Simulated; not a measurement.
LaNi4B

Computed with an electronic-structure code (plane waves, PAW, 500 eV cutoff): r²SCAN, scalar-relativistic, collinear spin, 6×6×4 k-mesh, Gaussian smearing of 0.05 eV; PAW files: the program's generated set soft_2.

```cif
data_structure
_symmetry_space_group_name_H-M 'P6/mmm'
_symmetry_Int_Tables_number 191
_cell_length_a 5.0731
_cell_length_b 5.0731
_cell_length_c 6.9358
_cell_angle_alpha 90.000
_cell_angle_beta 90.000
_cell_angle_gamma 120.000
_cell_volume 154.59
loop_
_atom_site_label
_atom_site_type_symbol
_atom_site_symmetry_multiplicity
_atom_site_Wyckoff_symbol
_atom_site_fract_x
_atom_site_fract_y
_atom_site_fract_z
_atom_site_occupancy
La1 La 1 b 0.00000 0.00000 0.50000 1
La2 La 1 a 0.00000 0.00000 0.00000 1
Ni1 Ni 6 i 0.50000 0.00000 0.29461 1
Ni2 Ni 2 c 0.33333 0.66667 0.00000 1
B1 B 2 d 0.33333 0.66667 0.50000 1
```

The chain of runs began from a cell as deposited in COD, expanded in volume. The relaxed cell keeps the space group but stands far from the database's in volume, proportions or bond lengths, so the results may not describe the measured structure. The database's entry of this formula in the relaxed cell's space group, P6/mmm, has axes of 5.232 × 5.232 × 7.036 Å and 13.90 Å³/atom (2005), the relaxed one 5.073 × 5.073 × 6.936 Å and 12.88.

Magnetic state: non-magnetic, site spin moments none.

The cell above was scaled in volume, and shape and atoms were relaxed at each volume within its symmetry. Energies are counted from the cell above.

Cell and atoms are those of this level's equilibrium.

```tsv
V (Å³/atom)	ΔE (meV/atom)	P (GPa)
12.37	10.3	6.8
12.62	2.4	3.1
12.88	0.0	-0.1
13.14	2.5	-3.0
13.40	9.5	-5.6
13.78	27.2	-8.9
```

(1) What do the points give for the equilibrium volume, the bulk modulus and its pressure derivative (third-order Birch–Murnaghan)?

Answer:

(1) V0 = 12.87 Å³/atom, B0 = 154 GPa, B0′ = 4.7.

B0·V0 = 153.7 GPa × 12.87 Å³ = 12.35 eV/atom sets the scale: near the minimum ΔE ≈ ½ B0 V0 x², with x = V/V0 − 1, and a pressure of 1.5 GPa squeezes the volume by about 1 %. At the ends of the curve: x = −3.9 % predicts 9.6 meV/atom and the run gives 10.3; x = +7.1 % predicts 30.9 meV/atom and the run gives 27.2. Compression costs more and expansion less than the parabola says, since the crystal stiffens as it shrinks; B0′ measures that.

No spin–orbit coupling, a notable omission for heavy elements. The run is a metal.

Timing: 6 of the runs behind this (inputs of 12 atoms) needed 37 to 46 s of wall time each (median 44 s), on 4 threads of AMD EPYC 9B45 (Zen 5). Launch command: `dft run input.yaml --threads 4 --pin off --max-ram 8192MiB --backend cpu --events-out ev --progress --plain --runs-dir out`. The hosts were shared, and the program was a development build.
